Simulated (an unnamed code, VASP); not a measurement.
# One calculation of CdTe, two programs

The input INCAR:

```
  PREC = Accurate
  ENCUT = 600
  EDIFF = 1E-6
  ISMEAR = -1
  SIGMA = 0.05
  LREAL = False
  LASPH = True
  NELM = 60
  ALGO = Normal
  ISIF = 3
  LWAVE = False
  LCHARG = False
  GGA = PS
  IBRION = 2
  NSW = 60
  EDIFFG = -0.01
```

File KPOINTS:

```
regular mesh
0
Gamma
  7 7 7
```

Contents of POSCAR:

```
CdTe
1.0
    0.0000000000      3.2050000000      3.2050000000
    3.2050000000      0.0000000000      3.2050000000
    3.2050000000      3.2050000000      0.0000000000
Te Cd
1 1
Direct
    0.7500000000      0.7500000000      0.7500000000
    0.0000000000      0.0000000000      0.0000000000
```

Contents of input.yaml:

```yaml
crystal:
  lattice:
    - [0.0, 3.205, 3.205]
    - [3.205, 0.0, 3.205]
    - [3.205, 3.205, 0.0]
  atoms:
    - { symbol: Te, position: [0.75, 0.75, 0.75] }
    - { symbol: Cd, position: [0.0, 0.0, 0.0] }
hamiltonian:
  xc: pbesol
  pseudopotentials: { kind: paw }
kpoints:
  mp_grid: { grid: [7, 7, 7] }
scf:
  occupations: { method: fermi_dirac, width: 0.05 }
output:
  forces: true
  stress: true
  write_density: true
  write_potential: true
  elf: true
  volumetric_format: npy
relax:
  f_tol: 0.01
  max_steps: 40
  cell: { stress_tol: 0.05 }
```

Alike in both runs: task relaxation of cell and atoms; functional PBEsol; k mesh 7 × 7 × 7; occupations fermi-dirac, width 0.05 eV; no spin polarisation.

|  | VASP | unnamed code |
| --- | --- | --- |
| version | VASP 6.6.1 | unnamed code |
| potentials or method | VASP PAW PBE potentials, release 64 (Te, Cd) | unnamed-code PAW |
| plane-wave cutoff (eV) | 600 | 420 |
| valence electrons in the cell | 18 | 36 |

```tsv
	VASP	unnamed code	unnamed code less VASP
gap on the k mesh at the Fermi level, each at its own relaxed structure (eV)	0.64	0.65	+0.006
relaxed volume (Å³/atom)	34.26	34.16	-0.099
relaxed cell length with the largest relative difference (Å)	4.593	4.589	-0.0044
energy change over the relaxation (meV/atom)	-7	-6	+1.1
```

The two sets of potentials don't hold the same shells in valence.

Caveats: spin-orbit coupling is left out, which moves the levels of the heavy elements; the PAW data sets were made with another functional, which shifts forces and pressure a little (VASP); odd divisions of the mesh miss points on the zone boundary, where band edges often lie, so the gap on the mesh can be too wide (unnamed code); the plane-wave basis is chosen anew once the cell has moved, so the energies of steps on either side of that aren't comparable (unnamed code); the PAW data sets come from PBE, with cores solved anew for the run's functional, which leaves a small shift of forces and pressure (unnamed code). Zero-point motion and thermal expansion aren't in these numbers. Expect the measured gap to be larger: semilocal functionals such as PBEsol lack the derivative discontinuity.

Time and hardware:

|  | VASP | unnamed code |
| --- | --- | --- |
| wall time | not given | 7.8 s |
| run on | 1 core | 2 threads |
| processor | AMD EPYC 9R45 (Zen 5) | Arm Neoverse V1 |
| launch command | `mpirun -np 1 vasp_std > vasp.out` | `dft run input.yaml --threads 2 --pin off --max-ram 5120MiB --backend cpu --events-out ev --progress --plain --runs-dir out` |

Each run was timed once on a host shared with other jobs, which can slow it. The unnamed code's time covers its whole relaxation, of 5 steps. The unnamed code was a development build.
